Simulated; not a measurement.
This run on B2W needs a look.

The input input.yaml:

```yaml
crystal:
  lattice:
    - [1.59811454, 0.0, 0.0]
    - [-0.79905727, 1.38400779, 0.0]
    - [0.0, 0.0, 1.61398985]
  atoms:
    - { symbol: W, position: [0.0, 0.0, 0.0] }
    - { symbol: B, position: [0.6666666667, 0.3333333333, 0.5] }
    - { symbol: B, position: [0.3333333333, 0.6666666667, 0.5] }
hamiltonian:
  xc: lda
  pseudopotentials: { kind: paw }
kpoints:
  mp_grid: { grid: [10, 10, 9] }
scf:
  occupations: { method: fermi_dirac, width: 0.05 }
  n_extra_bands: 7
  max_iter: 80
output:
  forces: true
  stress: true
  eigenvalues: true
  dos: { projected: true, de: 0.05, nscf_kmesh: { grid: [15, 15, 14] } }
```

Potentials or basis: built-in PAW.

The run is started by

```sh
$ dft run input.yaml --threads 2 --pin off --max-ram 5632MiB --backend cpu --events-out ev --progress --plain --runs-dir out
```

Output:

```text
Warning: RAYON_NUM_THREADS=2 ignored (pool sized by the plan → 2); use --threads N
[... 1 line left out ...]
Engine: dft, aarch64-unknown-linux-gnu
Pseudopotentials: kind: paw
Pseudopotential: W, paw, valence charge 14, recommended cutoff 420 eV (normal), W.paw
Pseudopotential: B, paw, valence charge 3, recommended cutoff 420 eV (normal), B.paw
Functional definition: SPW92
  exchange = slater_x
  correlation = pw_c
Crystal: 3 atoms, lattice volume = 3.570 Å³
Basis set: ecut = 420 eV, 71 PW (Γ)
Bands: 17, of which v1, the nominal top of the filled ones, is band 10 counted from 1 (9 counted from 0)
Symmetry: 24 space group operations
Space group: P6/mmm (ITA 191), of the structure as read, at distance tolerance 1.5e-5 Å
k-points: 70 of 900
Non-local potential: W, projectors of the file, l = 0: 3, l = 1: 2, l = 2: 2, l = 3: 1
Non-local potential: B, projectors of the file, l = 0: 2, l = 1: 2, l = 2: 1
PAW form: soft (Blöchl's): semilocal exchange-correlation on the pseudo side does not see the compensation charge
PAW frozen core: W, regenerated for the run's functional, and the local potential with it (the file was generated under x = pbe(κ = 0.804, μ = 0.2195149727645171), c = pbe(β = 0.06672455060314922))
PAW frozen core: B, regenerated for the run's functional, and the local potential with it (the file was generated under x = pbe(κ = 0.804, μ = 0.2195149727645171), c = pbe(β = 0.06672455060314922))
[... 19 lines left out ...]
Free energy (F): -10037.747633 eV
Harris-Foulkes:  -10037.747633 eV  (|F-HF|=4.97e-10)
Internal energy: -10037.744332 eV  (E = F + TS)
E sigma→0 (E₀):  -10037.745983 eV
Entropy (-TS):   -0.003301 eV (-1.100 meV/atom)
Fermi energy:    136.183000 eV
--- Per-component energies (eV) ---
  E_band       = 1782.185700
  E_kinetic    = 1136.439062
  E_local      = 959.513148  (includes V_loc(G=0)·N_el)
  E_nonlocal   = 312.419251
  E_hartree    = 13.163305
  E_xc         = -423.279100
  E_vxc        = -427.375432  (∫ρ·V_xc dr)
  E_paw        = -8561.717917  (= ΣΔE_a)
  E_vpaw       = -225.136729  (= ΣTr[D̂ρ^β])
  E_aug_tail   = -0.000337  (compensation charges beyond the density's cutoff)
  E_ewald      = -3474.656565
  E_core_change = 0.374822  (= ΣΔE_core)
  E_smearing   = -0.003301  (= −TS)
  E_closure    = 0.000000  (closes the sum)
  Σ components = -10037.747633   (vs F -10037.747633, Δ=0.00e0)
--- Forces (eV/Å), atoms counted from 1 ---
  atom   1  W      0.00000000    -0.00000000     0.00000000
  atom   2  B     -0.00000000     0.00000000     0.00000000
  atom   3  B      0.00000000    -0.00000000    -0.00000000
  max |Σ_I F_I| component: 1.48e-16 eV/Å
--- Stress (GPa, compression-positive) ---
    29637.287576       0.000000      -0.000000
       -0.000000   29637.287576       0.000000
       -0.000000       0.000000   29506.235457
  P = ⅓ Tr σ = 29593.6035 GPa (295936.035 kbar)
[... 6 lines left out ...]
```

What happened, and what is wrong with the input?

The run converged. The input holds a flaw that was put in on purpose: a lattice far too small (crystal.lattice = [[1.59811454, 0.0, 0.0], [-0.79905727, 1.38400779, 0.0], [0.0, 0.0, 1.61398985]]). The program doesn't stop on it, so the numbers can't be trusted though the run ends normally.

Timing: the run behind this (3 atoms in its input) needed 1.3 s (wall time) on 2 threads of Arm Neoverse V2, with a peak memory of 0.25 GiB. The host was shared, so the time is rough. The program was a development build.
